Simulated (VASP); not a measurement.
LaSb: band structure with PBE

LaSb:

```
CELL_PARAMETERS angstrom
0.00000 3.22615 3.22615
3.22615 0.00000 3.22615
3.22615 3.22615 0.00000
ATOMIC_POSITIONS crystal
La 0.00000 0.00000 0.00000
Sb 0.50000 0.50000 0.50000
```

```
Program                : VASP 6.6.1
Task                   : band structure
Functional             : PBE
Potentials or basis    : VASP PAW PBE potentials, release 64 (La, Sb)
Cutoff                 : 520 eV
k mesh                 : 6 × 6 × 6
Occupations            : methfessel-paxton, width 0.1 eV
Spin                   : spin-orbit coupling, no magnetisation
Further INCAR settings : ALGO = Normal; EDIFF = 1e-06
```

The pressure is 2.4 GPa and the valence electrons inside the program's atomic spheres are La 8.49; Sb 2.56.

It took 7.4 min on 1 thread of Intel(R) Xeon(R) 6975P-C (Granite Rapids), on a shared host, peak memory 0.39 GiB.
